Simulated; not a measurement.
# TiAu (P-6m2): reference runs

Reference runs on TiAu: the cell as given and a disturbed copy.

All numbers are computed with an electronic-structure code; they aren't measurements. Logs are shortened: lines on timing, memory, paths and dates and some standing lists are left out, and cuts for length are marked.

## 1. The structure

Symmetry: P-6m2, No. 187, hexagonal system. The conventional cell has a = 2.986 Å, b = 2.986 Å, c = 4.554 Å, α = 90.00°, β = 90.00°, γ = 120.00°. Au (site symmetry -6m2) is surrounded by 6 Ti at 2.86 Å and 6 Au at 2.99 Å. Around Ti (site symmetry -6m2) lie 6 Au at 2.86 Å and 6 Ti at 2.99 Å.

Measurements of this composition are mostly on another form, of space group No. 51.

## 2. Single point, PBE

File input.yaml:

```yaml
crystal:
  lattice:
    - [2.9864759274, 0.0, 0.0]
    - [-1.4932379637, 2.5863640209, 0.0]
    - [0.0, 0.0, 4.554018]
  atoms:
    - { symbol: Au, position: [0.3333333333, 0.6666666667, 0.5] }
    - { symbol: Ti, position: [0.0, 0.0, 0.0] }
kpoints:
  mp_grid: { grid: [10, 10, 6] }
scf:
  occupations: { method: fermi_dirac, width: 0.05 }
hamiltonian:
  xc: pbe
  pseudopotentials: { kind: all_electron, lapw: { basis_error: 0.001 } }
output:
  forces: true
  stress: true
  eigenvalues: true
  populations: true
```

Potentials or basis: all-electron LAPW, scalar-relativistic.

The run is started by

```bash
dft run input.yaml --threads 1 --pin off --max-ram 3072MiB --backend cpu --events-out ev --progress --plain --runs-dir out
```

The log of the run:

```text
Warning: RAYON_NUM_THREADS=1 ignored (pool sized by the plan → 1); use --threads N
Au: projections on atomic orbitals take those of the free atom 1s2 2s2 2p6 3s2 3p6 3d10 4s2 4p6 4d10 4f14 5s2 5p6 5d10 6s1, of charge +0.00 (hamiltonian.pseudopotentials.projection_atoms)
Ti: projections on atomic orbitals take those of the free atom 1s2 2s2 2p6 3s2 3p6 3d2 4s2, of charge +0.00 (hamiltonian.pseudopotentials.projection_atoms)
LAPW: plane waves up to 7.899 Å⁻¹, error target 1.0e-3 eV per atom; small_component_spin mean_spin; Ti in spheres of 1.387 Å, 12 of its electrons in bands, Dirac shells []; Au in spheres of 1.469 Å, 43 of its electrons in bands, Dirac shells [] (how accurate: hamiltonian.pseudopotentials.lapw.basis_error, Limitations)
Engine: dft, x86_64-unknown-linux-gnu
Pseudopotentials: kind: all_electron
Pseudopotential: Au, LAPW, valence charge 43, lapw/all_electron/scalar/gaussian/Au, Koelling and Harmon's equation, gaussian nucleus
Pseudopotential: Ti, LAPW, valence charge 12, lapw/all_electron/scalar/gaussian/Ti, Koelling and Harmon's equation, gaussian nucleus
Functional definition: PBE
  parameter kappa = 0.804
  parameter beta = 0.06672455060314922
  exchange = pbe_x(kappa = kappa, mu = beta*pi^2/3)
  correlation = pbe_c(beta = beta)
Crystal: 2 atoms, lattice volume = 35.176 Å³
Basis set: ecut = 237.75020047235142 eV, 299 PW (Γ), exchange–correlation at level 2
Bands: 33, of which v1, the nominal top of the filled ones, is band 28 counted from 1 (27 counted from 0)
Symmetry: 12 space group operations
Space group: P-6m2 (ITA 187), of the structure as read, at distance tolerance 3.3e-5 Å
k-points: 56 of 600 (time reversal used)
Non-local potential: Au, projectors of the file, none
Non-local potential: Ti, projectors of the file, none
Initial density: superposition of atomic densities (chi_scale 0.1, normalization cell, long waves kept (reshape's long-wave potential 0.00 eV rms))
Initial wavefunctions: plane waves of lowest kinetic energy (no species holds an atomic orbital)
Functional: x = pbe(κ = 0.804, μ = 0.2195149727645171), c = pbe(β = 0.06672455060314922)
iter 1 solved again at ethr=1.61e-2 eV; its pass at ethr=1.00e-1 eV (dr2=8.87e0 eV) is discarded
SCF iter   1: F=—  HF=-540460.714359 eV  |F-HF|=—  |Δ(HF+E_count)|=         —  Δρ=8.25e-2  dr2=8.87e0  ethr=1.61e-2  ⟨swp⟩=2.0  Hψ=11264  notcnv=0
preconditioner: auto → Kerker (q_TF=auto, 2.939 Å⁻¹)  [metal: Δε(μ)=0.021 eV  Ē_g=5.791 eV  σ=0.050 eV  W_gap=0.11  n_scr=22 (ndim 8)  ℏωp=24.2 eV  f_vac=0.000  D(μ)=2.55/eV (n_scr^D=22)]
SCF iter   2: F=—  HF=-540461.388588 eV  |F-HF|=—  |Δ(HF+E_count)|=   6.74e-1  Δρ=5.91e-2  dr2=3.01e0  ethr=1.61e-2  ⟨swp⟩=2.1  Hψ=5159  notcnv=0
iter 3 solved again at ethr=1.73e-4 eV; its pass at ethr=5.48e-3 eV (dr2=9.52e-2 eV) is discarded
SCF iter   3: F=—  HF=-540458.653093 eV  |F-HF|=—  |Δ(HF+E_count)|=    2.74e0  Δρ=1.50e-2  dr2=9.53e-2  ethr=1.73e-4  ⟨swp⟩=2.0  Hψ=9494  notcnv=0
SCF iter   4: F=—  HF=-540458.605701 eV  |F-HF|=—  |Δ(HF+E_count)|=         —  Δρ=1.38e-2  dr2=2.74e-1  ethr=1.73e-4  ⟨swp⟩=2.0  Hψ=5824  notcnv=0
the basis was enlarged: its passes take 246.6 KiB over the memory plan, 1 of 1 planned eigensolver slots
SCF iter   5: F=—  HF=-540458.553193 eV  |F-HF|=—  |Δ(HF+E_count)|=   5.25e-2  Δρ=5.57e-3  dr2=3.66e-2  ethr=1.73e-4  ⟨swp⟩=2.0  Hψ=5479  notcnv=0
SCF iter   6: F=—  HF=-540458.543673 eV  |F-HF|=—  |Δ(HF+E_count)|=   9.52e-3  Δρ=2.53e-3  dr2=9.84e-3  ethr=6.65e-5  ⟨swp⟩=2.0  Hψ=5554  notcnv=0
SCF iter   7: F=—  HF=-540458.541581 eV  |F-HF|=—  |Δ(HF+E_count)|=   2.09e-3  Δρ=1.13e-3  dr2=1.27e-3  ethr=1.79e-5  ⟨swp⟩=2.0  Hψ=5541  notcnv=0
SCF iter   8: F=—  HF=-540458.541324 eV  |F-HF|=—  |Δ(HF+E_count)|=   2.57e-4  Δρ=3.54e-4  dr2=4.51e-5  ethr=2.31e-6  ⟨swp⟩=2.0  Hψ=5546  notcnv=0
SCF iter   9: F=—  HF=-540458.541338 eV  |F-HF|=—  |Δ(HF+E_count)|=   1.37e-5  Δρ=1.71e-4  dr2=2.48e-5  ethr=8.20e-8  ⟨swp⟩=2.0  Hψ=5546  notcnv=0
SCF iter  10: F=—  HF=-540458.541333 eV  |F-HF|=—  |Δ(HF+E_count)|=   4.30e-6  Δρ=5.00e-5  dr2=1.69e-6  ethr=4.51e-8  ⟨swp⟩=2.0  Hψ=5546  notcnv=0
SCF iter  11: F=-540458.541333 eV  HF=-540458.541333 eV  |F-HF|=3.49e-9  |Δ(HF+E_count)|=   4.76e-7  Δρ=1.23e-5  dr2=3.85e-8  ethr=3.08e-9  ⟨swp⟩=2.0  Hψ=5546  notcnv=0
SCF 1 converged in 11 iterations: F = -540458.541333 eV  dr2 = 3.85e-8
SCF converged after 11 iterations
Free energy (F): -540458.541333 eV
Harris-Foulkes:  -540458.541333 eV  (|F-HF|=3.49e-9)
Internal energy: -540458.513937 eV  (E = F + TS)
E sigma→0 (E₀):  -540458.527635 eV
Entropy (-TS):   -0.027396 eV (-13.698 meV/atom)
Fermi energy:    19.160861 eV
--- Per-component energies (eV) ---
  E_band       = -4214.611786
  E_kinetic    = 612978.366627
  E_xc         = -11062.292542
  E_electrostatic = -1142374.588023  (all electrons and nuclei)
  E_smearing   = -0.027396  (= −TS)
  E_closure    = 0.000000  (closes the sum)
  E_atoms      = -540448.284331  (free atoms, spherical and without spin; not in F)
  Σ components = -540458.541333   (vs F -540458.541333, Δ=0.00e0)
  Basis errors (estimates in eV, not in F): energy 2.1e-4 per atom: plane waves 1.6e-4 (8.4e-5 summed), levels above the bands 7.3e-60, relativity 3.2e-8, radial functions 4.9e-5, core shells 8.4e-8; eigenvalues (radial functions only) 9.1e-7; not estimated: angular momenta, meshes, grids; target (lapw.basis_error) 1.0e-3; muffin-tin radii Ti 1.387 Å, Au 1.469 Å
--- Forces (eV/Å), atoms counted from 1 ---
  atom   1  Au     0.00000000     0.00000000     0.00000000
  atom   2  Ti     0.00000000     0.00000000     0.00000000
  max |Σ_I F_I| component: 2.31e-17 eV/Å
--- Stress (GPa, compression-positive) ---
       -1.048137       0.000000       0.000000
        0.000000      -1.048137       0.000000
        0.000000       0.000000      -1.361440
  P = ⅓ Tr σ = -1.1526 GPa (-11.526 kbar)
--- Band table (eV; the first three rows and the last of 56) ---
  k-point 0: bands = ["-304.1781", "-304.1726", "-304.1726", "-304.1367", "-304.1367", "-86.8401", "-59.9228", "-59.9191", "-59.9191", "-59.9056", "-59.9056", "-59.8736", "-59.8730", "-38.3172", "-38.1633", "-38.1633", "-37.8683", "-14.2299", "-13.8558", "-13.8558", "10.5588", "13.0834", "14.4514", "14.4514", "15.4110", "15.4110", "18.2277", "19.2598", "19.9681", "19.9681", "21.3372", "21.3372", "25.5951"]
  k-point 1: bands = ["-304.1781", "-304.1726", "-304.1726", "-304.1367", "-304.1367", "-86.8401", "-59.9228", "-59.9191", "-59.9191", "-59.9056", "-59.9056", "-59.8736", "-59.8730", "-38.3221", "-38.1633", "-38.1633", "-37.8631", "-14.2330", "-13.8558", "-13.8558", "10.7437", "13.1841", "14.4357", "14.4357", "15.4043", "15.4043", "17.3995", "19.1961", "20.0211", "20.0211", "21.3458", "21.3458", "26.7684"]
  k-point 2: bands = ["-304.1781", "-304.1726", "-304.1726", "-304.1367", "-304.1367", "-86.8401", "-59.9228", "-59.9191", "-59.9191", "-59.9056", "-59.9056", "-59.8736", "-59.8730", "-38.3314", "-38.1633", "-38.1633", "-37.8532", "-14.2392", "-13.8559", "-13.8559", "11.1650", "13.5499", "14.4077", "14.4077", "15.3857", "15.3857", "15.8105", "19.0862", "20.1519", "20.1519", "21.3372", "21.3372", "29.3352"]
  k-point 55: bands = ["-304.1781", "-304.1726", "-304.1726", "-304.1367", "-304.1367", "-86.8350", "-59.9226", "-59.9193", "-59.9192", "-59.9055", "-59.9055", "-59.8736", "-59.8733", "-38.3033", "-38.2499", "-38.2295", "-37.8033", "-14.1687", "-14.1617", "-14.0874", "13.6424", "14.0749", "14.1550", "14.4223", "14.6140", "18.4660", "18.4914", "19.0495", "19.4611", "21.2518", "22.6562", "24.5290", "24.6177"]
--- Löwdin populations: 2 sites ---
  site symbol       q [e]
     0     Au     78.7714
     1     Ti     21.9181
  spilling = 0.003075 (of n_electrons = 101.000000)
```

Wall time 30 s (1 thread of AMD EPYC 7R13 (Zen 3), shared host); peak memory 0.39 GiB.

What came out:

```
Free energy            : -540458.5413 eV
Pressure               : -1.2 GPa
Band gap on the k mesh : none (metal or under the smearing width)
```

Spin-orbit coupling is left out, which matters for the levels of Au.

## 3. Single point, PBE (atoms moved at random, drawn with an rms of 0.05 Å)

Changes to input.yaml since step 2:

```diff
@@ -6,4 +6,4 @@
   atoms:
-    - { symbol: Au, position: [0.3333333333, 0.6666666667, 0.5] }
-    - { symbol: Ti, position: [0.0, 0.0, 0.0] }
+    - { symbol: Au, position: [0.320638, 0.657225, 0.503852] }
+    - { symbol: Ti, position: [0.014523, 0.013419, -0.006051] }
 kpoints:
```

Potentials or basis: all-electron LAPW, scalar-relativistic.

The run is started by

```bash
dft run input.yaml --threads 1 --pin off --max-ram 3072MiB --backend cpu --events-out ev --progress --plain --runs-dir out
```

The log of the run:

```text
Warning: RAYON_NUM_THREADS=1 ignored (pool sized by the plan → 1); use --threads N
Au: projections on atomic orbitals take those of the free atom 1s2 2s2 2p6 3s2 3p6 3d10 4s2 4p6 4d10 4f14 5s2 5p6 5d10 6s1, of charge +0.00 (hamiltonian.pseudopotentials.projection_atoms)
Ti: projections on atomic orbitals take those of the free atom 1s2 2s2 2p6 3s2 3p6 3d2 4s2, of charge +0.00 (hamiltonian.pseudopotentials.projection_atoms)
LAPW: plane waves up to 8.107 Å⁻¹, error target 1.0e-3 eV per atom; small_component_spin mean_spin; Ti in spheres of 1.349 Å, 12 of its electrons in bands, Dirac shells []; Au in spheres of 1.436 Å, 43 of its electrons in bands, Dirac shells [] (how accurate: hamiltonian.pseudopotentials.lapw.basis_error, Limitations)
[... 8 set-up lines as earlier in the session ...]
[... 44 lines left out ...]
  Basis errors (estimates in eV, not in F): energy 2.4e-4 per atom: plane waves 1.8e-4 (9.5e-5 summed), levels above the bands 7.9e-60, relativity 3.3e-8, radial functions 5.3e-5, core shells 1.9e-7; eigenvalues (radial functions only) 7.4e-7; not estimated: angular momenta, meshes, grids; target (lapw.basis_error) 1.0e-3; muffin-tin radii Ti 1.349 Å, Au 1.436 Å
--- Forces (eV/Å), atoms counted from 1 ---
  atom   1  Au     0.09254977     0.13125135    -0.25797420
  atom   2  Ti    -0.09255187    -0.13125341     0.25794950
  max |Σ_I F_I| component: 2.47e-5 eV/Å
--- Stress (GPa, compression-positive) ---
       -1.679399      -0.675851      -0.069103
       -0.675851      -0.057276      -0.121044
       -0.069103      -0.121044      -1.033913
  P = ⅓ Tr σ = -0.9235 GPa (-9.235 kbar)
--- Band table (eV; the first three rows and the last of 304) ---
  k-point 0: bands = ["-304.1829", "-304.1804", "-304.1739", "-304.1417", "-304.1403", "-86.8450", "-59.9282", "-59.9269", "-59.9207", "-59.9102", "-59.9094", "-59.8780", "-59.8774", "-38.3236", "-38.1757", "-38.1607", "-37.8649", "-14.2298", "-13.8527", "-13.8514", "10.5573", "13.0782", "14.4399", "14.4486", "15.3519", "15.4515", "18.2190", "19.2717", "19.9666", "19.9865", "21.2920", "21.3937", "25.5877"]
  k-point 1: bands = ["-304.1829", "-304.1804", "-304.1739", "-304.1417", "-304.1403", "-86.8450", "-59.9282", "-59.9269", "-59.9207", "-59.9102", "-59.9094", "-59.8780", "-59.8774", "-38.3284", "-38.1756", "-38.1607", "-37.8598", "-14.2329", "-13.8528", "-13.8514", "10.7419", "13.1790", "14.4235", "14.4346", "15.3564", "15.4338", "17.3965", "19.2044", "20.0264", "20.0293", "21.3176", "21.3814", "26.7593"]
  k-point 2: bands = ["-304.1829", "-304.1804", "-304.1739", "-304.1417", "-304.1403", "-86.8450", "-59.9282", "-59.9269", "-59.9207", "-59.9102", "-59.9094", "-59.8780", "-59.8774", "-38.3377", "-38.1756", "-38.1606", "-37.8500", "-14.2392", "-13.8530", "-13.8514", "11.1620", "13.5454", "14.3932", "14.4108", "15.3585", "15.3955", "15.8110", "19.0940", "20.1383", "20.1715", "21.3265", "21.3502", "29.3155"]
  k-point 303: bands = ["-304.1829", "-304.1804", "-304.1739", "-304.1417", "-304.1403", "-86.8405", "-59.9281", "-59.9271", "-59.9208", "-59.9102", "-59.9092", "-59.8779", "-59.8777", "-38.3121", "-38.2801", "-38.1943", "-37.8049", "-14.2432", "-14.1755", "-13.9444", "12.6854", "13.1026", "14.3159", "15.0721", "16.5591", "17.6888", "17.9807", "19.6548", "19.9658", "20.5273", "21.7417", "22.2693", "23.8414"]
--- Löwdin populations: 2 sites ---
  site symbol       q [e]
     0     Au     78.7708
     1     Ti     21.9190
  spilling = 0.003071 (of n_electrons = 101.000000)
```

populations.tsv:

```text
# site	symbol	l	j	q
# orbitals = lowdin
# n_electrons = 101.000000
# spilling = 0.003071
# projection_atom_Au: 1s2 2s2 2p6 3s2 3p6 3d10 4s2 4p6 4d10 4f14 5s2 5p6 5d10 6s1
# projection_atom_Ti: 1s2 2s2 2p6 3s2 3p6 3d2 4s2
0	Au	0_1S	-	2.000000
0	Au	0_2S	-	1.999991
0	Au	0_3S	-	1.999884
0	Au	0_4S	-	1.998873
0	Au	0_5S	-	1.984869
0	Au	0_6S	-	1.186191
0	Au	1_2P	-	6.000000
0	Au	1_3P	-	5.999999
0	Au	1_4P	-	5.999966
0	Au	1_5P	-	5.996516
0	Au	2_3D	-	10.000000
0	Au	2_4D	-	9.999992
0	Au	2_5D	-	9.604498
0	Au	3_4F	-	13.999990
1	Ti	0_1S	-	1.999986
1	Ti	0_2S	-	1.999200
1	Ti	0_3S	-	1.978089
1	Ti	0_4S	-	0.953483
1	Ti	1_2P	-	5.999990
1	Ti	1_3P	-	5.994794
1	Ti	2_3D	-	2.993502
```

It took 2.9 min on 1 thread of AMD EPYC 7R13 (Zen 3), shared host; peak memory 0.89 GiB.

What came out:

- Free energy: -540458.5293 eV
- Pressure: -0.9 GPa
- Largest force: 0.304 eV/Å
- Band gap on the k mesh: none (metal or under the smearing width)

Forces on the atoms (eV/Å):
```
Au   0.093  0.131 -0.258
Ti  -0.093 -0.131  0.258
```

Stress tensor (GPa, compression positive):
```
-1.68 -0.68 -0.07
-0.68 -0.06 -0.12
-0.07 -0.12 -1.03
```

Spin-orbit coupling is left out, which matters for the levels of Au.
